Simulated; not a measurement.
Space group I4/mmm (No. 139). a = 4.139 Å, b = 4.139 Å, c = 8.153 Å, α = 90.00°, β = 90.00°, γ = 90.00°
| atom | site | symmetry | x | y | z |
| --- | --- | --- | --- | --- | --- |
| Sn | 2a | 4/mmm | 0.0000 | 0.0000 | 0.0000 |
| F | 4e | 4mm | 0.0000 | 0.0000 | 0.2332 |
| F | 4c | mmm. | 0.0000 | 0.5000 | 0.0000 |

Equation of state of this SnF4 structure (not necessarily the ground state), with shape and atoms relaxed at each volume where symmetry leaves them free. These are results of DFT PBE+D3(BJ), scalar-relativistic, plane waves, PAW, not measurements.

Cutoff 420 eV; k points 8×8×8 on the computed 5-atom cell (Γ-centred); Gaussian smearing, width 0.02 eV; no spin polarisation.

```csv
V (Å³/atom),E − E(largest V) (meV/atom),P (GPa),gap on mesh (eV)
12.290,17.65,5.73,3.36
12.709,5.51,3.67,3.30
13.128,-1.86,2.08,3.26
13.547,-5.62,0.90,3.23
13.966,-6.73,0.01,3.22
14.385,-5.95,-0.58,3.22
14.804,-3.93,-0.97,3.23
15.362,0.00,-1.38,3.25
```

**Question.** Fit a third-order Birch–Murnaghan equation to E(V).

**Answer.** V0 = 13.98 Å³/atom, B0 = 23 GPa, B0' = 11.0. B0' is unusual or poorly fixed by this range.

Wall time of the runs with 5 atoms in the input, where recorded: PBE+D3(BJ) cell relaxation, 38 s; PBE+D3(BJ) fixed-volume relaxation (7 runs), 33 to 46 s each. They ran on one thread of Arm Neoverse V2. This isn't a like-for-like benchmark. The hosts were shared, and the program was a development build.
